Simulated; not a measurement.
## MgO polymorphs, one row open

All numbers below come from DFT PBE, scalar-relativistic, plane waves, PAW. Settings: cutoff 420 eV, Γ-centred meshes spaced at most about 0.3 Å⁻¹, and about 0.25 Å⁻¹ or finer for metals (2π included), Gaussian smearing. No spin polarisation.

All energies are static (0 K, no zero-point motion). Rows are sorted by volume; energies count from the lowest form computed. Coordination counts O atoms around Mg (those within 1.25 times the shortest such distance or 1.15 times the sum of covalent radii; a plus sign parts nearer from farther groups; a slash parts the counts of unlike sites). The table shows 7 of 18 forms computed.

| row | form | source | atoms | coordination | V (Å³/atom) | gap on mesh (eV) | ΔE (meV/atom) |
| --- | --- | --- | --- | --- | --- | --- | --- |
| 1 | caesium chloride type, Pm-3m | invented | 2 | Mg 8 | 9.4 | 2.27 | 751 |
| 2 | rock salt type, Fm-3m | Materials Project, matches COD | 2 | Mg 6 | 9.6 | 4.46 | 0 |
| 3 | R-3m | Materials Project | 16 | Mg 6 | 9.7 | 3.88 | 60 |
| 4 | P6_222 | invented | 6 | Mg 4 | 10.9 | 3.02 | 215 |
| 5 | P-6m2 | invented | 6 | Mg 1+3/6 | 12.0 | 0 | 668 |
| 6 | Pmmm | invented | 6 | Mg 4 | 12.5 | 1.28 | 314 |
| 7 | P4/mmm | invented | 2 | Mg 4 | 20.3 | 2.28 | ? |

The cell of row 7:

```
Mg O
1.0
     2.82888    0.00000    0.00000
     0.00000    2.82888    0.00000
     0.00000    0.00000    5.07290
Mg O
1 1
Direct
  0.00000 0.00000 0.00000
  0.50000 0.50000 0.00000
```

Question: How far above the lowest form does the open row lie?

Answer: 0.40 eV/atom, which puts it above row 6 and below row 5. Counting O atoms around Mg, row 7 has Mg 4 and the lowest form (row 2) has Mg 6.

The lowest form is a structure that the Crystallography Open Database (COD) lists.

No dispersion correction is applied, so the spacing and binding between layers, chains or molecules are poorly described (P4/mmm), and this can change margins and order among such cells. Kohn–Sham gaps at this level usually fall short of measured ones. The zero gap of P-6m2 may come from the functional, which often closes small gaps. Cells relaxed within their symmetry can be saddle points. Some types were kept out of the candidates beforehand, so the set may lack a known form.

The open row is essentially a stack of single rock salt (001) sheets, pulled apart and with like ions facing each other. Each Mg keeps its four in-plane O neighbours but loses the two above and below. The in-plane bonds contract in response, yet this recovers only part of the lost Madelung energy, so the 0.40 eV/atom is mainly the price of missing ionic bonds, too large to be probably a matter of weak interlayer attraction.

Coordination alone does not set the order: the three forms with Mg 4 differ widely, and the caesium chloride type, with Mg 8, lies highest of all. Mg²⁺ is small for eightfold coordination, where crowding among the O ions keeps the Mg–O bonds long. That form is nevertheless the densest in the table, in keeping with its known role as a high-pressure phase of MgO. Rock salt, the familiar ambient structure, balances the two demands. The energies say nothing about whether a free-standing single sheet would stay flat.
